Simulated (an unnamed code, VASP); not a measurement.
# One calculation of BaO2, two programs

File INCAR:

```
PREC     = Accurate       # precision mode
ENCUT    = 520            # plane-wave cutoff, eV
EDIFF    = 1E-6           # SCF threshold, eV
ISMEAR   = -1             # smearing method
SIGMA    = 0.05           # smearing width, eV
LREAL    = False          # projectors in reciprocal space
LASPH    = True           # aspherical terms in the spheres
NELM     = 60             # most SCF steps
ALGO     = Normal         # electronic algorithm
ISIF     = 2              # what is computed and relaxed
LWAVE    = False          # write WAVECAR
LCHARG   = False          # write CHGCAR
MAGMOM   = 0 0 0 0 0 0 0 0 0 # initial moments
LORBIT   = 11             # projections on sites
LSORBIT  = True           # spin-orbit coupling
GGA_COMPAT= False        
GGA      = CA             # functional
```

KPOINTS

```
Automatic mesh
0
Gamma
  7 7 7
```

The input POSCAR:

```
BaO2
1.0
   -1.9008000000      1.9008000000      3.3893000000
    1.9008000000     -1.9008000000      3.3893000000
    1.9008000000      1.9008000000     -3.3893000000
Ba O
1 2
Direct
    0.0000000000      0.0000000000      0.0000000000
    0.6093000000      0.6093000000      0.0000000000
    0.3907000000      0.3907000000      0.0000000000
```

The input KPOINTS_OPT:

```
path GXYSGZS1NPY1Z,XP
15
line-mode
reciprocal
 0.0000000000  0.0000000000  0.0000000000  G
 0.0000000000  0.0000000000  0.5000000000  X

 0.0000000000  0.0000000000  0.5000000000  X
-0.1572616499  0.1572616499  0.5000000000  Y

-0.1572616499  0.1572616499  0.5000000000  Y
-0.3286308249  0.3286308249  0.3286308249  S

-0.3286308249  0.3286308249  0.3286308249  S
 0.0000000000  0.0000000000  0.0000000000  G

 0.0000000000  0.0000000000  0.0000000000  G
 0.5000000000  0.5000000000 -0.5000000000  Z

 0.5000000000  0.5000000000 -0.5000000000  Z
 0.3286308249  0.6713691751 -0.3286308249  S1

 0.3286308249  0.6713691751 -0.3286308249  S1
 0.0000000000  0.5000000000  0.0000000000  N

 0.0000000000  0.5000000000  0.0000000000  N
 0.2500000000  0.2500000000  0.2500000000  P

 0.2500000000  0.2500000000  0.2500000000  P
 0.5000000000  0.5000000000 -0.1572616499  Y1

 0.5000000000  0.5000000000 -0.1572616499  Y1
 0.5000000000  0.5000000000 -0.5000000000  Z

 0.0000000000  0.0000000000  0.5000000000  X
 0.2500000000  0.2500000000  0.2500000000  P
```

input.yaml

```yaml
crystal:
  lattice:
    - [-1.9008, 1.9008, 3.3893]
    - [1.9008, -1.9008, 3.3893]
    - [1.9008, 1.9008, -3.3893]
  atoms:
    - { symbol: Ba, position: [0.0, 0.0, 0.0] }
    - { symbol: O, position: [0.6093, 0.6093, 0.0] }
    - { symbol: O, position: [0.3907, 0.3907, 0.0] }
hamiltonian:
  xc: lda
  pseudopotentials: { kind: paw_fr }
magnetization:
  noncollinear: true
  spin_orbit: true
kpoints:
  mp_grid: { grid: [7, 7, 7] }
  band_path:
    path:
      - [[0.0, 0.0, 0.0], [0.0, 0.0, 0.5], [-0.1572616499, 0.1572616499, 0.5], [-0.3286308249, 0.3286308249, 0.3286308249], [0.0, 0.0, 0.0], [0.5, 0.5, -0.5], [0.3286308249, 0.6713691751, -0.3286308249], [0.0, 0.5, 0.0], [0.25, 0.25, 0.25], [0.5, 0.5, -0.1572616499], [0.5, 0.5, -0.5]]
      - [[0.0, 0.0, 0.5], [0.25, 0.25, 0.25]]
    npoints: 14
scf:
  occupations: { method: fermi_dirac, width: 0.05 }
  n_extra_bands: 7
output:
  forces: true
  stress: true
  eigenvalues: true
  fatbands: true
  write_density: true
  write_potential: true
  elf: true
  volumetric_format: npy
```

Alike in both runs: task band structure; functional LDA; k mesh 7 × 7 × 7; occupations fermi-dirac, width 0.05 eV; spin-orbit coupling, no magnetisation.

|  | VASP | unnamed code |
| --- | --- | --- |
| version | VASP 6.6.1 | unnamed code |
| potentials or method | VASP PAW LDA potentials, release 64 (Ba_sv, O) | unnamed-code PAW |
| plane-wave cutoff (eV) | 520 | 420 |
| valence electrons in the cell | 22 | 22 |

VASP gave:

```
gap on the k mesh at the Fermi level (eV)       : 1.99
least direct gap on the mesh (eV)               : 2.01
gap along the band path (eV)                    : 1.91
pressure (GPa)                                  : -2.7
largest component of the traceless stress (GPa) : 0.71
rms of the force components (eV/Å)              : 0.128
```

Q: Estimate the unnamed code's values.

A: gap on the k mesh at the Fermi level (eV): 2.12; least direct gap on the mesh (eV): 2.13; gap along the band path (eV): 2.04; pressure (GPa): -5.2; largest component of the traceless stress (GPa): 1.60; rms of the force components (eV/Å): 0.270.

Atom by atom the forces differ by 0.142 eV/Å (rms over components). One of these differences is far larger than is usual between the two programs; its cause wasn't traced.

Caveats: the k mesh misses the band edges, so the gap on the mesh is wider than the one along the path (unnamed code); the pressure holds a Pulay correction of +0.7 GPa for the finite cutoff (unnamed code); the PAW data sets come from PBE, with cores solved anew for the run's functional, which leaves a small shift of forces and pressure (unnamed code).

How long it took:

|  | VASP | unnamed code |
| --- | --- | --- |
| wall time | not given | 37 s |
| run on | 1 core | 1 thread |
| processor | Intel Xeon Platinum 8259CL (Skylake/Cascade Lake) | Intel Xeon at 2.3 GHz |
| launch command | `mpirun -np 1 vasp_ncl > vasp.out` | `dft run input.yaml --threads 1 --pin off --max-ram 3584MiB --backend cpu --events-out ev --progress --plain --runs-dir out` |

Each time is that of a single run on a shared host, so it is rough. A run may also have computed things that aren't shown. The unnamed code was a development build.
